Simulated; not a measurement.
The system is TiSeS.

```
CELL_PARAMETERS angstrom
3.48827 0.00000 0.00000
-1.74413 3.02093 0.00000
0.00000 0.00000 6.18189
ATOMIC_POSITIONS crystal
Se 0.66667 0.33333 0.24321
Ti 0.33333 0.66667 0.98598
S 0.00000 0.00000 0.77081
```

The cell comes from a database or a generator and needn't be the stable form of this composition.

| Item | Value |
| --- | --- |
| Program | unnamed code |
| Task | relaxation of cell and atoms |
| Functional | PBEsol |
| Potentials or basis | built-in PAW |
| Cutoff | 420 eV (not typed: the program's choice for these potentials) |
| k mesh | 9 × 9 × 5 |
| Occupations | fermi-dirac, width 0.05 eV |
| Spin | no spin polarisation |
| Hubbard terms | Ti d U = 4 eV |

At the start: volume 21.71 Å³/atom.

Where does the relaxation end?

It ends after 7 steps and the volume is 21.32 Å³/atom (-1.8 %); space group P3m1 (No. 156, to 0.05 Å).

Step by step:
| step | energy change (eV) | largest force (eV/Å) | volume (Å³) |
| --- | --- | --- | --- |
| 1 | 0.0000 | 0.1850 | 65.14 |
| 2 | -0.0060 | 0.0715 | 65.64 |
| 3 | -0.0077 | 0.0385 | 64.86 |
| 4 | -0.0084 | 0.0332 | 64.07 |
| 5 | -0.0085 | 0.0121 | 63.95 |
| 6 | -0.0085 | 0.0004 | 63.95 |
| 7 | -0.0084 | 0.0004 | 63.95 |

Final structure:
```xyz
3
Lattice="3.5164 0.0000 0.0000 -1.7582 3.0453 0.0000 0.0000 0.0000 5.9721" Properties=species:S:1:pos:R:3 pbc="T T T"
Se    1.7582    1.0151    1.4957
Ti    0.0000    2.0302    5.8929
S     0.0000    0.0000    4.5557
```

Caveat: the plane-wave basis is chosen anew once the cell has moved, so the energies of steps on either side of that aren't comparable; this functional lacks dispersion, which binds the layers, so the pressure and a relaxed spacing across them are unreliable; the PAW data sets come from PBE, with cores solved anew for the run's functional, which leaves a small shift of forces and pressure.

Cost: the PBEsol+U cell relaxation behind this (3 atoms in its input) needed 30 s of wall time on 2 threads of Arm Neoverse V2, with a peak memory of 0.46 GiB. Command: `dft run input.yaml --threads 2 --pin off --max-ram 5632MiB --backend cpu --events-out ev --progress --plain --runs-dir out`. The host was shared, so the time is rough. The program was a development build.
